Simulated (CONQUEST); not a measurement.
ZrSiS in CONQUEST: convergence with k mesh

Crystal: ZrSiS.

```
Zr S Si
1.0
     3.54400    0.00000    0.00000
     0.00000    3.54400    0.00000
     0.00000    0.00000    8.05500
Zr S Si
2 2 2
Direct
  0.94114 0.47935 0.27430
  0.49043 0.03812 0.72835
  0.98504 0.47438 0.61598
  0.47237 0.99960 0.37292
  0.56518 0.51204 0.01068
  0.98192 0.01171 0.99518
```

The cell isn't the ideal one: atoms moved at random.

```yaml
Program: CONQUEST 1.3
Task: convergence study
Functional: PBE
Potentials_or_basis: PseudoDojo NC PBE, DZP, grid cutoff 120 Ha
k_mesh: 1 × 1 × 1
Occupations: fermi-dirac, width 0.05 eV
Spin: no spin polarisation
```

These are the settings of the first run; the series varies k mesh, with any setting tied to it.

Hardware: 1 thread of AMD EPYC 7B13 (Zen 3), with other jobs on the host.

**Question.** The values tried are 1 × 1 × 1, 2 × 2 × 1, 3 × 3 × 1, 3 × 3 × 2, 4 × 4 × 2, 6 × 6 × 3, 8 × 8 × 4, 9 × 9 × 4, 11 × 11 × 5, loosest first. From which on does the gap on the mesh stay within 0.01 eV of the tightest run that finished?

**Answer.** From 4 × 4 × 2 on.

```csv
k mesh,"energy less the tightest run, at zero smearing (meV/atom)",pressure (GPa),largest force (eV/Å),gap on the mesh (eV),SCF cycles,CPU time (s),peak memory (GiB)
1 × 1 × 1,2168.14,29.42,4.137,1.210,13,68,1.1
2 × 2 × 1,281.86,8.90,3.521,0.170,14,73,1.1
3 × 3 × 1,53.10,8.56,3.180,0.674,11,66,1.1
3 × 3 × 2,41.17,8.70,3.110,0.286,13,83,1.1
4 × 4 × 2,13.26,8.01,3.348,0.000,13,96,1.1
6 × 6 × 3,-1.04,7.82,3.332,0.000,13,140,1.1
8 × 8 × 4,0.18,7.80,3.297,0.000,11,210,1.1
9 × 9 × 4,-0.28,7.79,3.316,0.000,11,230,1.1
11 × 11 × 5,0.00,7.79,3.311,0.000,11,310,1.1
```

Against the tightest run, the energy stays within 1 meV/atom from 8 × 8 × 4 on; the pressure stays within 0.1 GPa from 6 × 6 × 3 on. Not settled before the last step: the largest force (to 0.005 eV/Å). Meshes of other sizes hit other points, so gaps and Fermi surfaces needn't settle smoothly. The tightest run that finished is the yardstick and may itself not be fully converged.

Caveat, for the tightest run too: the basis of atomic orbitals isn't converged, which shifts pressures, moduli and gaps.
